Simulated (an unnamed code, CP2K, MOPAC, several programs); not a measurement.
## Ba3Cd2Sb4 (C2/m) from semi-empirical methods to plane-wave DFT

Ba3Cd2Sb4 (from a published structure), relaxed with r2SCAN in the unnamed code, was computed with several methods. Space group C2/m (No. 12), monoclinic; a = 18.092 Å, b = 4.901 Å, c = 7.792 Å, β = 112.3° in the conventional setting, 35.52 Å³ an atom. Around Ba lie 7 Sb at 3.57–3.78 Å and 3 Cd at 3.73–3.81 Å; around Ba lie 6 Sb at 3.47–3.49 Å; around Cd lie 4 Sb at 2.93–2.98 Å and 3 Ba at 3.73–3.81 Å; around Sb lie 3 Cd at 2.93–2.98 Å and 4 Ba at 3.47–3.69 Å; around Sb lie 1 Sb at 2.83 Å and 1 Cd at 2.97 Å and 6 Ba at 3.49–3.78 Å. Spin-unpolarised calculation; the starting structure is a published one, and the numbers are computed.

```
Ba Cd Sb
1.0
     9.04607   -2.45068   -0.00470
     9.04607    2.45068   -0.00470
    -2.95058    0.00000    7.21228
Ba Cd Sb
3 2 4
Cartesian
  0.8409 0.0000 4.2545
  14.3007 0.0000 2.9484
  0.0000 0.0000 0.0000
  5.9093 0.0000 0.2129
  9.2323 0.0000 6.9900
  3.1751 0.0000 1.3956
  11.9665 0.0000 5.8072
  8.0518 0.0000 2.2686
  7.0897 0.0000 4.9342
```

Gaps and times are for a single point on this cell; volume and bulk modulus come from each method's own relaxation or energy curve at fixed shape, which is too stiff where a cell has free coordinates or axes. Times are rough, from shared hosts (Arm Neoverse V1), and each method has its own mesh and cell size. A double dagger marks a value from a curve with shape and coordinates held. PM7 (MOPAC): levels, charges or heat of formation failed a check of plausibility, so no values are given. A star marks a curve whose lowest point is an end point. PM7 (MOPAC) treats a cluster of cells at its zone centre, which samples few k points: where these miss a band edge, the gap comes out too large for that reason alone. Gaps from k meshes are read at a limited set of points (mesh, symmetry points, PBE's band edges), so each method's own least gap may be somewhat smaller. xTB and the PM methods were fitted mostly to molecules, and can miss a solid's gap by electronvolts. Minimal bases can be far off for gaps. d marks a direct gap, i an indirect one (no mark: not told apart), a dash a value that wasn't computed or didn't pass its checks.

```tsv
method	kind	gap (eV)	own volume (Å³/atom)	bulk modulus (GPa)	atoms computed	processor time
light PBE (260 eV, its own mesh)	light plane-wave	overlap 0.11	–	–	9	10 s
PBE/SZV (CP2K)	small basis	0.45 i	39.67*‡	–	9	–
PBE	semilocal	overlap 0.17	35.78	35‡	9	110 s
PBE/DZVP (CP2K)	small basis	overlap 0.20	36.79‡	34‡	9	–
r2SCAN	semilocal	overlap 0.06	35.52	39‡	9	3.9 min
PM7 (MOPAC)	semi-empirical	–	–	–	72	–
```

Volumes against r2SCAN's: PBE +0.7 %.

Runs without a result: GFN1-xTB (tblite) (single point), GFN2-xTB (tblite) (single point).

With PBE and r2SCAN the bands overlap or touch, or nearly. Semilocal functionals can close a real gap, so this doesn't show a metal; small gaps of other methods may in turn close between the points read or with spin-orbit coupling, and the solid may be a semimetal.

Spin-orbit coupling is left out, which matters wherever the heavy atoms make up the band edges.
